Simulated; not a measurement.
Input

```yaml
crystal:
  lattice:
    - [-2.0102682415, 2.0143495664, 1.6336671668]
    - [2.0143495664, -2.0102682415, 1.6336671668]
    - [2.0083730069, 2.0083730069, -1.6287199154]
  atoms:
    - { symbol: Pa, position: [0.0, 0.0, 0.0] }
hamiltonian:
  xc: rpbe
  pseudopotentials:
    kind: paw_fr
    paw:
      Pa: "pseudopotentials/Pa.paw"
basis:
  ecutwfc: 420
  fft_grid_basis: typed
kpoints:
  mp_grid: { grid: [12, 12, 11], shift: [0, 0, 0] }
magnetization:
  noncollinear: true
  spin_orbit: true
scf:
  occupations: { method: fermi_dirac, width: 0.1 }
```

and its output:

```
band count auto-derived: 32 (N_el = 13.0; filled up to band 13; 22 by the electrons, moments and atoms)
Engine: dft, aarch64-unknown-linux-gnu
Pseudopotentials: kind: paw_fr
Pseudopotential: Pa, paw_fr, valence charge 13, recommended cutoff 420 eV (normal) 
Functional definition: RPBE
  parameter kappa = 0.804
  parameter beta = 0.06672455060314922
  exchange = rpbe_x(kappa = kappa, mu = beta*pi^2/3)
  correlation = pbe_c(beta = beta)
non-collinear run that drives no moment, with spin-orbit: no starting moment large enough to seed its density (crystal.atoms[].spin), no starting occupations that ask for one, no magnetisation constraint and no magnetic field, so the semilocal B_xc is pinned to zero
Crystal: 1 atoms, lattice volume = 26.436 Å³
Basis set: ecut = 420 eV, 529 PW (Γ)
Bands: 32, of which v1, the nominal top of the filled ones, is band 13 counted from 1 (12 counted from 0)
Symmetry: 4 space group operations + 4 with time reversal
Magnetic group: BNS 12.59 (UNI 66), of the structure as read, at distance tolerance 3.0e-5 Å
k-points: 433 of 1584
Projection manifold: j_resolved (fully-relativistic pseudo-atomic orbitals)
Non-local potential: Pa, projectors of the file, l = 0: 3, l = 1: 4, l = 2: 4, l = 3: 6
PAW form: soft (Blöchl's): semilocal exchange-correlation on the pseudo side does not see the compensation charge
PAW frozen core: Pa, regenerated for the run's functional, and the local potential with it (the file was generated under x = pbe(κ = 0.804, μ = 0.2195149727645171), c = pbe(β = 0.06672455060314922))
PAW one-centre angular grid: Pa, 590 points (default); XC on 64 Gauss nodes
Initial density: superposition of atomic densities (chi_scale 0.1, normalization cell)
Initial wavefunctions: pseudopotential atomic-orbital guess
Functional: x = rpbe, c = pbe(β = 0.06672455060314922)
SCF iter   1: F=—  HF=-13745.662373 eV  |F-HF|=—  |Δ(HF+E_count)|=         —  Δρ=7.53e-2  dr2=1.86e0  dr2_m=0.00e0 (ungated)  ethr=3.10e-3  |M|=0.00e0 ∫|m|=0.00e0 μB  |m|>n=0.0e0 m-floor=0.0e0 τ_xc=0.0e0  β_m=0.30  ⟨swp⟩=6.0  Hψ=36004  notcnv=0  defer=124
SCF iter   2: F=—  HF=-13745.346492 eV  |F-HF|=—  |Δ(HF+E_count)|=   3.16e-1  Δρ=4.75e-2  dr2=7.54e-1  dr2_m=0.00e0 (ungated)  ethr=3.10e-3  |M|=0.00e0 ∫|m|=0.00e0 μB  |m|>n=0.0e0 m-floor=0.0e0 τ_xc=0.0e0  β_m=0.54  ⟨swp⟩=2.5  Hψ=12799  notcnv=0  defer=1346
SCF iter   3: F=—  HF=-13745.137720 eV  |F-HF|=—  |Δ(HF+E_count)|=   2.09e-1  Δρ=1.50e-2  dr2=5.45e-2  dr2_m=0.00e0 (ungated)  ethr=3.10e-3  |M|=0.00e0 ∫|m|=0.00e0 μB  |m|>n=0.0e0 m-floor=0.0e0 τ_xc=0.0e0  β_m=0.71  ⟨swp⟩=2.3  Hψ=12453  notcnv=0  defer=1342
SCF iter   4: F=—  HF=-13745.143707 eV  |F-HF|=—  |Δ(HF+E_count)|=   5.99e-3  Δρ=5.99e-3  dr2=1.11e-2  dr2_m=0.00e0 (ungated)  ethr=4.19e-4  |M|=0.00e0 ∫|m|=0.00e0 μB  |m|>n=0.0e0 m-floor=0.0e0 τ_xc=0.0e0  β_m=0.67  ⟨swp⟩=2.1  Hψ=12808  notcnv=0  defer=1152
SCF iter   5: F=—  HF=-13745.141061 eV  |F-HF|=—  |Δ(HF+E_count)|=   2.65e-3  Δρ=1.66e-3  dr2=8.37e-4  dr2_m=0.00e0 (ungated)  ethr=8.56e-5  |M|=0.00e0 ∫|m|=0.00e0 μB  |m|>n=0.0e0 m-floor=0.0e0 τ_xc=0.0e0  β_m=0.70  ⟨swp⟩=1.9  Hψ=7326  notcnv=0  defer=1142
SCF iter   6: F=—  HF=-13745.140870 eV  |F-HF|=—  |Δ(HF+E_count)|=   1.90e-4  Δρ=1.24e-4  dr2=2.56e-6  dr2_m=0.00e0 (ungated)  ethr=6.44e-6  |M|=0.00e0 ∫|m|=0.00e0 μB  |m|>n=0.0e0 m-floor=0.0e0 τ_xc=0.0e0  β_m=0.69  ⟨swp⟩=2.4  Hψ=9209  notcnv=0  defer=1142
SCF iter   7: F=—  HF=-13745.140872 eV  |F-HF|=—  |Δ(HF+E_count)|=   1.80e-6  Δρ=5.02e-5  dr2=6.45e-7  dr2_m=0.00e0 (ungated)  ethr=1.97e-8  |M|=0.00e0 ∫|m|=0.00e0 μB  |m|>n=0.0e0 m-floor=0.0e0 τ_xc=0.0e0  β_m=0.72  ⟨swp⟩=2.1  Hψ=9712  notcnv=0  defer=1142
SCF iter   8: F=-13745.140872 eV  HF=-13745.140872 eV  |F-HF|=2.64e-8  |Δ(HF+E_count)|=   7.99e-8  Δρ=1.14e-5  dr2=3.58e-8  dr2_m=0.00e0 (ungated)  ethr=7.69e-10  |M|=0.00e0 ∫|m|=0.00e0 μB  |m|>n=0.0e0 m-floor=0.0e0 τ_xc=0.0e0  ⟨swp⟩=1.0  Hψ=15423  notcnv=0
SCF 1 converged in 8 iterations: F = -13745.140872 eV  dr2 = 3.58e-8
SCF converged after 8 iterations
Magnetization: |M| = 0.0000 μB,  M = (+0.0000, +0.0000, +0.0000) μB
Absolute magnetization: 0.0000 μB (∫|m|)
  site 0: m = (+0.0000, +0.0000, +0.0000) μB, |m| = 0.0000 μB  (R = 1.35 Å)
Free energy (F): -13745.140872 eV
Harris-Foulkes:  -13745.140872 eV  (|F-HF|=2.64e-8)
Internal energy: -13745.056702 eV  (E = F + TS)
E sigma→0 (E₀):  -13745.098787 eV
Entropy (-TS):   -0.084170 eV (-84.170 meV/atom)
Fermi energy:    18.931485 eV
--- Per-component energies (eV) ---
  E_band       = 43.145612
  E_kinetic    = 249.200993
  E_local      = -315.532104  (includes V_loc(G=0)·N_el)
  E_nonlocal   = 187.404181
  E_hartree    = 100.846650
  E_xc         = -235.387150
  E_vxc        = -178.423132  (∫ρ·V_xc dr)
  E_paw        = -12553.938702  (= ΣΔE_a)
  E_vpaw       = -101.201151  (= ΣTr[D̂ρ^β])
  E_aug_tail   = 0.000003  (compensation charges beyond the density's cutoff)
  E_ewald      = -1177.617168
  E_core_change = -0.033405  (= ΣΔE_core)
  E_smearing   = -0.084170  (= −TS)
  E_closure    = 0.000000  (closes the sum)
  Σ components = -13745.140872   (vs F -13745.140872, Δ=0.00e0)
```

The run behind this took 20 s of wall time on 4 threads (processor not recorded). The program was a development build.
